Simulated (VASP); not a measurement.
# InAs (P6_3mc) in VASP: settings compared, part 2 of 2

VASP 6.6.1. Earlier steps stand in the parts before.

### Step 3. Band structure, PBE

POSCAR

```
InAs
1.0
    4.3113997005      0.0000000000      0.0000000000
   -2.1556998503      3.7337816665      0.0000000000
    0.0000000000      0.0000000000      7.0887855800
In As
2 2
Direct
    0.3333333333      0.6666666667      0.0005881400
    0.6666666667      0.3333333333      0.5005881400
    0.3333333333      0.6666666667      0.3749118600
    0.6666666667      0.3333333333      0.8749118600
```

INCAR.step1

```
  ALGO = Normal
  EDIFF = 1E-6
  ENCUT = 520
  GGA = PE
  ISIF = 2
  ISMEAR = -1
  LASPH = True
  LCHARG = True
  LREAL = False
  LWAVE = False
  NBANDS = 26
  NELM = 100
  PREC = Accurate
  SIGMA = 0.05
```

KPOINTS.step1

```
k-points
0
Gamma
  7 7 4
```

INCAR.step2

```
  ALGO = Normal
  EDIFF = 1E-6
  ENCUT = 520
  GGA = PE
  ICHARG = 11
  ISIF = 2
  ISMEAR = 0
  LASPH = True
  LCHARG = False
  LREAL = False
  LWAVE = False
  NBANDS = 26
  NELM = 100
  PREC = Accurate
  SIGMA = 0.05
```

KPOINTS.step2

```
path GMKGALHA,LM,KH
20
line-mode
reciprocal
 0.0000000000  0.0000000000  0.0000000000  G
 0.5000000000  0.0000000000  0.0000000000  M

 0.5000000000  0.0000000000  0.0000000000  M
 0.3333333333  0.3333333333  0.0000000000  K

 0.3333333333  0.3333333333  0.0000000000  K
 0.0000000000  0.0000000000  0.0000000000  G

 0.0000000000  0.0000000000  0.0000000000  G
 0.0000000000  0.0000000000  0.5000000000  A

 0.0000000000  0.0000000000  0.5000000000  A
 0.5000000000  0.0000000000  0.5000000000  L

 0.5000000000  0.0000000000  0.5000000000  L
 0.3333333333  0.3333333333  0.5000000000  H

 0.3333333333  0.3333333333  0.5000000000  H
 0.0000000000  0.0000000000  0.5000000000  A

 0.5000000000  0.0000000000  0.5000000000  L
 0.5000000000  0.0000000000  0.0000000000  M

 0.3333333333  0.3333333333  0.0000000000  K
 0.3333333333  0.3333333333  0.5000000000  H
```

Potentials or basis: VASP PAW PBE potentials, release 54 (In_d, As).

Launch:

```console
$ cat potpaw_PBE.54/In_d/POTCAR potpaw_PBE.54/As/POTCAR > POTCAR
$ cp INCAR.step1 INCAR
$ cp KPOINTS.step1 KPOINTS
$ mpirun -np 1 vasp_std > vasp.out
$ cp INCAR.step2 INCAR
$ cp KPOINTS.step2 KPOINTS
$ mpirun -np 1 vasp_std > vasp.out
```

OUTCAR:

```text
EDIFF = 1E-6
   ENCUT = 520
   GGA = PE
   ICHARG = 11
   ISIF = 2
   ISMEAR = 0
   LASPH = True
   LREAL = False
   NELM = 100
   PREC = Accurate

 ion  position               nearest neighbor table
   1  0.333  0.667  0.001-   4 2.64   4 2.64   4 2.64   3 2.65
   2  0.667  0.333  0.501-   3 2.64   3 2.64   3 2.64   4 2.65
   3  0.333  0.667  0.375-   2 2.64   2 2.64   2 2.64   1 2.65
   4  0.667  0.333  0.875-   1 2.64   1 2.64   1 2.64   2 2.65

  LATTYP: Found a hexagonal cell.
 ALAT       =     4.3113997005
 C/A-ratio  =     1.6441958697

  Lattice vectors:

 A1 = (   4.3113997005,   0.0000000000,   0.0000000000)
 A2 = (  -2.1556998503,   3.7337816665,   0.0000000000)
 A3 = (   0.0000000000,   0.0000000000,   7.0887855800)

Analysis of symmetry for initial positions (statically):
=====================================================================
 Subroutine PRICEL returns:
 Original cell was already a primitive cell.

 Routine SETGRP: Setting up the symmetry group for a
 hexagonal supercell.

 Subroutine GETGRP returns: Found 12 space group operations
 (whereof  6 operations were pure point group operations)
 out of a pool of 24 trial point group operations.

The static configuration has the point symmetry C_3v.
 The point group associated with its full space group is C_6v.

Analysis of symmetry for dynamics (positions and initial velocities):
=====================================================================
 Subroutine PRICEL returns:
 Original cell was already a primitive cell.

 Routine SETGRP: Setting up the symmetry group for a
 hexagonal supercell.

 Subroutine GETGRP returns: Found 12 space group operations
 (whereof  6 operations were pure point group operations)
 out of a pool of 24 trial point group operations.

The dynamic configuration has the point symmetry C_3v.
 The point group associated with its full space group is C_6v.

 Subroutine INISYM returns: Found 12 space group operations
 (whereof  6 operations are pure point group operations),
 and found     1 'primitive' translations

----------------------------------------------------------------------------------------

                                     Primitive cell

  volume of cell :     114.1140

  direct lattice vectors                    reciprocal lattice vectors
     4.311399700  0.000000000  0.000000000     0.231943236  0.133912490  0.000000000
    -2.155699850  3.733781667  0.000000000     0.000000000  0.267824980  0.000000000
     0.000000000  0.000000000  7.088785580     0.000000000  0.000000000  0.141067887

  length of vectors
     4.311399700  4.311399701  7.088785580     0.267824980  0.267824980  0.141067887

  position of ions in fractional coordinates (direct lattice)
     0.333333333  0.666666667  0.000588140
     0.666666667  0.333333333  0.500588140
     0.333333333  0.666666667  0.374911860
     0.666666667  0.333333333  0.874911860

  ion indices of the primitive-cell ions
   primitive index   ion index
                 1           1
                 2           2
                 3           3
                 4           4

----------------------------------------------------------------------------------------

 KPOINTS: path GMKGALHA,LM,KH

Interpolating k-points between supplied coordinates.

 Line segments in fractional coordinates (reciprocal lattice):
    0.000000  0.000000  0.000000  ...  0.500000  0.000000  0.000000
    0.500000  0.000000  0.000000  ...  0.333333  0.333333  0.000000
    0.333333  0.333333  0.000000  ...  0.000000  0.000000  0.000000
    0.000000  0.000000  0.000000  ...  0.000000  0.000000  0.500000
    0.000000  0.000000  0.500000  ...  0.500000  0.000000  0.500000
    0.500000  0.000000  0.500000  ...  0.333333  0.333333  0.500000
    0.333333  0.333333  0.500000  ...  0.000000  0.000000  0.500000
    0.500000  0.000000  0.500000  ...  0.500000  0.000000  0.000000
    0.333333  0.333333  0.000000  ...  0.333333  0.333333  0.500000

 Generated    20 points on each line segment, for a total of    180 k-points:

 Following reciprocal coordinates:
[... 32 lines left out ...]
   NSW    =      0    number of steps for IOM
   IBRION =     -1    ionic relax: 0-MD 1-quasi-New 2-CG
   NFREE  =      0    steps in history (QN), initial steepest desc. (CG)
   ISIF   =      2    stress and relaxation
   ISYM   =      2    0-nonsym 1-usesym 2-fastsym
   POTIM  = 0.5000    time-step for ionic-motion
   TEBEG  =    0.0;   TEEND  =   0.0 temperature during run
   PSTRESS=    0.0 pullay stress
   NELECT =      36.0000    total number of electrons
   NUPDOWN=      -1.0000    fix difference up-down
   EMIN   =  10.00;   EMAX   =-10.00  energy-range for DOS
   EFERMI =   0.00;   METHOD = LEGACY
   ISMEAR =     0;   SIGMA  =   0.05  broadening in eV -4-tet -1-fermi 0-gaus
   EFERMI_NEDOS =   21; number of points for ismear=-14 and -15
   IALGO  =     38    algorithm
   IMIX   =      4    mixing-type and parameters
     AMIX     =   0.40;   BMIX     =  1.00
     AMIX_MAG =   1.60;   BMIX_MAG =  1.00
  volume/ion in A,a.u.               =      28.53       192.52
  Fermi-wavevector in a.u.,A,eV,Ry     =   1.114455  2.106015 16.898580  1.242011
  Thomas-Fermi vector in A             =   2.251050
   LORBIT       =      0    0 simple, 1 ext, 2 COOP (PROOUT), +10 PAW based schemes
   GGA     = PE    functional components
   LHFCALC =     F    Hartree Fock is set to
   AEXX    =    0.0000 exact exchange contribution
   IVDW    =     0    specifies the selected vdW correction
   LEPSILON=     F    determine dielectric tensor
   LRPA    =     F    only Hartree local field effects (RPA)
 non-spin polarized calculation
 Gauss-broadening in eV      SIGMA  =   0.05
  energy-cutoff  :      520.00
  volume of cell :      114.11
 maximum number of plane-waves:      3114

 number of electron      36.0000008 magnetization

 Free energy of the ion-electron system (eV)
  ---------------------------------------------------
  ext. energy  EPLUGINS =         0.00000000
  ---------------------------------------------------
  free energy    TOTEN  =       -14.20726583 eV

  energy without entropy =      -14.20518767  energy(sigma->0) =      -14.20622675

 E-fermi :   4.2645     XC(G=0):  -8.9481

 val. band max:        4.2454395190   @ k =   0.0000   0.0000   0.0000
 cond. band min:       4.3942743691   @ k =   0.0000   0.0000   0.0526
 fundamental gap:      0.1488348502
 Fermi energy:         4.2645234035

 k-point     1 :       0.0000    0.0000    0.0000
  band No.  band energies     occupation
      1     -10.2483      2.00000
      2     -10.1402      2.00000
      3     -10.1360      2.00000
      4     -10.1360      2.00000
      5     -10.1182      2.00000
      6     -10.1182      2.00000
[... 685 lines left out ...]
     25      11.4528      0.00000
     26      12.5580      0.00000

 [... further k-points ...]

------------------------ aborting loop because EDIFF is reached ----------------------------------------

  FORCE on cell =-STRESS in cart. coord.  units (eV):
  Direction    XX          YY          ZZ          XY          YZ          ZX
  --------------------------------------------------------------------------------------
  -------------------------------------------------------------------------------------
  Total        3.3396325      3.3396325      1.2422898     -0.0000000      0.0000000      0.0000000
  in kB       46.8889179     46.8889179     17.4419260     -0.0000000      0.0000000      0.0000000
  external PRESSURE =      37.0732539 kB  Pullay stress =       0.0000000 kB

 VOLUME and BASIS-vectors are now :
 -----------------------------------------------------------------------------
  energy-cutoff  :      520.00
  volume of cell :      114.11
      direct lattice vectors                 reciprocal lattice vectors
     4.311399700  0.000000000  0.000000000     0.231943236  0.133912490  0.000000000
    -2.155699850  3.733781667  0.000000000     0.000000000  0.267824980  0.000000000
     0.000000000  0.000000000  7.088785580     0.000000000  0.000000000  0.141067887

 POSITION                                       TOTAL-FORCE (eV/Angst)
 -----------------------------------------------------------------------------------
     -0.00000      2.48919      0.00417        -0.000000      0.000000      0.245768
      2.15570      1.24459      3.54856         0.000000     -0.000000      0.245768
     -0.00000      2.48919      2.65767         0.000000      0.000000     -0.245768
      2.15570      1.24459      6.20206         0.000000      0.000000     -0.245768
 -----------------------------------------------------------------------------------
    total drift:                               -0.000000      0.000000     -0.056533

  FREE ENERGIE OF THE ION-ELECTRON SYSTEM (eV)
  ---------------------------------------------------
  free  energy   TOTEN  =       -14.2072658315 eV

  energy  without entropy=      -14.2051876673  energy(sigma->0) =      -14.20622675
```

It took 2 min on 1 thread of Intel Xeon 6975P-C (Granite Rapids), shared host; peak memory 0.55 GiB.

What came out:

```yaml
Band_gap_along_the_path: none (metal or under the smearing width)
```

Levels at the corners of the path, in eV from the Fermi level:
| point | band 15 | band 16 | band 17 | band 18 | band 19 | band 20 | band 21 | band 22 |
| --- | --- | --- | --- | --- | --- | --- | --- | --- |
| Γ | -1.03 | -0.37 | -0.12 | -0.02 | -0.02 | 0.65 | 3.72 | 3.72 |
| M | -3.39 | -2.27 | -1.91 | -1.01 | 1.60 | 2.00 | 3.58 | 4.59 |
| M | -3.39 | -2.27 | -1.91 | -1.01 | 1.60 | 2.00 | 3.58 | 4.59 |
| K | -3.72 | -2.49 | -2.49 | -2.26 | 2.53 | 3.98 | 3.98 | 5.84 |
| K | -3.72 | -2.49 | -2.49 | -2.26 | 2.53 | 3.98 | 3.98 | 5.84 |
| Γ | -1.03 | -0.37 | -0.12 | -0.02 | -0.02 | 0.65 | 3.72 | 3.72 |
| Γ | -1.03 | -0.37 | -0.12 | -0.02 | -0.02 | 0.65 | 3.72 | 3.72 |
| A | -0.58 | -0.58 | -0.58 | -0.58 | 1.18 | 1.18 | 4.35 | 4.35 |
| A | -0.58 | -0.58 | -0.58 | -0.58 | 1.18 | 1.18 | 4.35 | 4.35 |
| L | -1.83 | -1.83 | -1.73 | -1.73 | 1.36 | 1.36 | 3.11 | 3.11 |
| L | -1.83 | -1.83 | -1.73 | -1.73 | 1.36 | 1.36 | 3.11 | 3.11 |
| H | -3.12 | -3.12 | -1.45 | -1.45 | 2.07 | 2.07 | 4.55 | 4.55 |
| H | -3.12 | -3.12 | -1.45 | -1.45 | 2.07 | 2.07 | 4.55 | 4.55 |
| A | -0.58 | -0.58 | -0.58 | -0.58 | 1.18 | 1.18 | 4.35 | 4.35 |
| L | -1.83 | -1.83 | -1.73 | -1.73 | 1.36 | 1.36 | 3.11 | 3.11 |
| M | -3.39 | -2.27 | -1.91 | -1.01 | 1.60 | 2.00 | 3.58 | 4.59 |
| K | -3.72 | -2.49 | -2.49 | -2.26 | 2.53 | 3.98 | 3.98 | 5.84 |
| H | -3.12 | -3.12 | -1.45 | -1.45 | 2.07 | 2.07 | 4.55 | 4.55 |

Caveat: the log is that of the step along the path at fixed density, whose energy, stress, charges and moments have no meaning; spin-orbit coupling is left out, which moves the levels of the heavy elements; this crystal is a semiconductor, whose small gap the functional closes, so the metal is an error of the method.

### Step 4. Band structure, PBE

POSCAR is that of step 3.

INCAR.step1

```
SYSTEM = InAs
ALGO     = Fast           ! electronic algorithm
EDIFF    = 1E-6           ! SCF threshold, eV
ENCUT    = 500            ! plane-wave cutoff, eV
GGA      = PE             ! functional
ISIF     = 2              ! what is computed and relaxed
ISMEAR   = -1             ! smearing method
LASPH    = .True.         ! aspherical terms in the spheres
LCHARG   = .True.         ! write CHGCAR
LREAL    = .False.        ! projectors in reciprocal space
LWAVE    = .False.        ! write WAVECAR
NELM     = 80             ! most SCF steps
PREC     = Accurate       ! precision mode
SIGMA    = 0.05           ! smearing width, eV
```

KPOINTS.step1

```
k-points
0
Gamma
  7 7 4
  0 0 0
```

INCAR.step2

```
SYSTEM = InAs
ALGO     = Fast           ! electronic algorithm
EDIFF    = 1E-6           ! SCF threshold, eV
ENCUT    = 500            ! plane-wave cutoff, eV
GGA      = PE             ! functional
ICHARG   = 11             ! starting density
ISIF     = 2              ! what is computed and relaxed
ISMEAR   = 0              ! smearing method
LASPH    = .True.         ! aspherical terms in the spheres
LCHARG   = .False.        ! write CHGCAR
LREAL    = .False.        ! projectors in reciprocal space
LWAVE    = .False.        ! write WAVECAR
NELM     = 80             ! most SCF steps
PREC     = Accurate       ! precision mode
SIGMA    = 0.05           ! smearing width, eV
```

KPOINTS.step2: that of step 3 with these lines changed.

```diff
@@ -1,3 +1,3 @@
 path GMKGALHA,LM,KH
-20
+10
 line-mode
```

Potentials or basis: VASP PAW PBE potentials, release 54 (In, As).

Launch:

```console
$ cat potpaw_PBE.54/In/POTCAR potpaw_PBE.54/As/POTCAR > POTCAR
$ cp INCAR.step1 INCAR
$ cp KPOINTS.step1 KPOINTS
$ mpirun -np 1 vasp_std > vasp.out
$ cp INCAR.step2 INCAR
$ cp KPOINTS.step2 KPOINTS
$ mpirun -np 1 vasp_std > vasp.out
```

Wall time 39 s (1 thread of Intel Xeon 6975P-C (Granite Rapids), shared host); peak memory 0.3 GiB.

It converged, with:

| Quantity | Value |
| --- | --- |
| Band gap along the path | none (metal or under the smearing width) |

Levels at the corners of the path, in eV from the Fermi level:
| point | band 4 | band 5 | band 6 | band 7 | band 8 | band 9 | band 10 | band 11 | band 12 |
| --- | --- | --- | --- | --- | --- | --- | --- | --- | --- |
| Γ | -1.03 | -1.03 | -0.32 | -0.12 | -0.03 | -0.03 | 0.68 | 3.75 | 3.76 |
| M | -4.99 | -3.38 | -2.26 | -1.92 | -1.01 | 1.63 | 2.04 | 3.60 | 4.62 |
| M | -4.99 | -3.38 | -2.26 | -1.92 | -1.01 | 1.63 | 2.04 | 3.60 | 4.62 |
| K | -5.32 | -3.71 | -2.49 | -2.49 | -2.27 | 2.55 | 4.02 | 4.02 | 5.89 |
| K | -5.32 | -3.71 | -2.49 | -2.49 | -2.27 | 2.55 | 4.02 | 4.02 | 5.88 |
| Γ | -1.03 | -1.03 | -0.32 | -0.12 | -0.03 | -0.03 | 0.68 | 3.75 | 3.76 |
| Γ | -1.03 | -1.03 | -0.32 | -0.12 | -0.03 | -0.03 | 0.68 | 3.75 | 3.77 |
| A | -3.74 | -0.58 | -0.58 | -0.58 | -0.58 | 1.22 | 1.22 | 4.38 | 4.38 |
| A | -3.74 | -0.58 | -0.58 | -0.58 | -0.58 | 1.22 | 1.22 | 4.38 | 4.39 |
| L | -5.67 | -1.82 | -1.82 | -1.73 | -1.73 | 1.39 | 1.39 | 3.13 | 3.13 |
| L | -5.67 | -1.82 | -1.82 | -1.73 | -1.73 | 1.39 | 1.39 | 3.13 | 3.13 |
| H | -5.65 | -3.12 | -3.12 | -1.45 | -1.45 | 2.11 | 2.11 | 4.56 | 4.56 |
| H | -5.65 | -3.12 | -3.12 | -1.45 | -1.45 | 2.11 | 2.11 | 4.56 | 4.56 |
| A | -3.74 | -0.58 | -0.58 | -0.58 | -0.58 | 1.22 | 1.22 | 4.39 | 4.39 |
| L | -5.67 | -1.82 | -1.82 | -1.73 | -1.73 | 1.39 | 1.39 | 3.13 | 3.13 |
| M | -4.99 | -3.38 | -2.26 | -1.92 | -1.01 | 1.63 | 2.04 | 3.60 | 4.62 |
| K | -5.32 | -3.71 | -2.49 | -2.49 | -2.27 | 2.55 | 4.02 | 4.02 | 5.89 |
| H | -5.65 | -3.12 | -3.12 | -1.45 | -1.45 | 2.11 | 2.11 | 4.56 | 4.56 |

Caveat: the log is that of the step along the path at fixed density, whose energy, stress, charges and moments have no meaning; spin-orbit coupling is left out, which moves the levels of the heavy elements; this crystal is a semiconductor, whose small gap the functional closes, so the metal is an error of the method.

### Step 5. Band structure, TB-mBJ

POSCAR is that of step 4.

INCAR.step1

```
ALGO     = Normal         # electronic algorithm
EDIFF    = 1E-5           # SCF threshold, eV
ENCUT    = 520            # plane-wave cutoff, eV
GGA      = PE             # functional
ISIF     = 2              # what is computed and relaxed
ISMEAR   = -1             # smearing method
LASPH    = True           # aspherical terms in the spheres
LCHARG   = False          # write CHGCAR
LREAL    = False          # projectors in reciprocal space
LWAVE    = True           # write WAVECAR
NBANDS   = 26             # bands
NELM     = 80             # most SCF steps
PREC     = Accurate       # precision mode
SIGMA    = 0.05           # smearing width, eV
```

INCAR.step2

```
ALGO     = Normal         # electronic algorithm
EDIFF    = 1E-6           # SCF threshold, eV
ENCUT    = 520            # plane-wave cutoff, eV
ISIF     = 2              # what is computed and relaxed
ISMEAR   = -1             # smearing method
ISTART   = 1            
LASPH    = True           # aspherical terms in the spheres
LCHARG   = False          # write CHGCAR
LREAL    = False          # projectors in reciprocal space
LWAVE    = False          # write WAVECAR
METAGGA  = MBJ            # meta-GGA
NBANDS   = 26             # bands
NELM     = 80             # most SCF steps
PREC     = Accurate       # precision mode
SIGMA    = 0.05           # smearing width, eV
```

KPOINTS

```
k-points
0
Gamma
  7 7 4
```

KPOINTS_OPT

```
path GMKGALHA,LM,KH
15
line-mode
reciprocal
 0.0000000000  0.0000000000  0.0000000000  G
 0.5000000000  0.0000000000  0.0000000000  M

 0.5000000000  0.0000000000  0.0000000000  M
 0.3333333333  0.3333333333  0.0000000000  K

 0.3333333333  0.3333333333  0.0000000000  K
 0.0000000000  0.0000000000  0.0000000000  G

 0.0000000000  0.0000000000  0.0000000000  G
 0.0000000000  0.0000000000  0.5000000000  A

 0.0000000000  0.0000000000  0.5000000000  A
 0.5000000000  0.0000000000  0.5000000000  L

 0.5000000000  0.0000000000  0.5000000000  L
 0.3333333333  0.3333333333  0.5000000000  H

 0.3333333333  0.3333333333  0.5000000000  H
 0.0000000000  0.0000000000  0.5000000000  A

 0.5000000000  0.0000000000  0.5000000000  L
 0.5000000000  0.0000000000  0.0000000000  M

 0.3333333333  0.3333333333  0.0000000000  K
 0.3333333333  0.3333333333  0.5000000000  H
```

Potentials or basis: VASP PAW PBE potentials, release 64 (In_d, As).

Launch:

```console
$ cat potpaw_PBE.64/In_d/POTCAR potpaw_PBE.64/As/POTCAR > POTCAR
$ cp INCAR.step1 INCAR
$ mpirun -np 1 vasp_std > vasp.out
$ cp INCAR.step2 INCAR
$ mpirun -np 1 vasp_std > vasp.out
```

Wall time 4.6 min (1 thread of AMD EPYC 9R45 (Zen 5), shared host); peak memory 0.26 GiB.

The run converged. Its results:

```yaml
Band_gap_on_the_k_mesh: 0.59 eV, direct
Band_gap_along_the_path: 0.59 eV, direct
```

Levels at the corners of the path, in eV from the valence-band top:
```
point  band 16  band 17  band 18  band 19  band 20  band 21
    Γ    -0.11     0.00     0.00     0.59     1.37     4.20
    M    -2.11    -1.71    -0.92     2.22     2.63     4.07
    M    -2.11    -1.71    -0.92     2.22     2.63     4.07
    K    -2.28    -2.28    -2.08     3.15     4.44     4.44
    K    -2.28    -2.28    -2.08     3.15     4.44     4.44
    Γ    -0.11     0.00     0.00     0.59     1.37     4.20
    Γ    -0.11     0.00     0.00     0.59     1.37     4.20
    A    -0.51    -0.51    -0.51     1.89     1.89     4.79
    A    -0.51    -0.51    -0.51     1.89     1.89     4.79
    L    -1.66    -1.59    -1.59     2.02     2.02     3.62
    L    -1.66    -1.59    -1.59     2.02     2.02     3.62
    H    -2.86    -1.34    -1.34     2.67     2.67     5.10
    H    -2.86    -1.34    -1.34     2.67     2.67     5.10
    A    -0.51    -0.51    -0.51     1.89     1.89     4.79
    L    -1.66    -1.59    -1.59     2.02     2.02     3.62
    M    -2.11    -1.71    -0.92     2.22     2.63     4.07
    K    -2.28    -2.28    -2.08     3.15     4.44     4.44
    H    -2.86    -1.34    -1.34     2.67     2.67     5.10
```

Caveat: the PAW data sets were made with another functional, which shifts forces and pressure a little; spin-orbit coupling is left out, which moves the levels of the heavy elements.
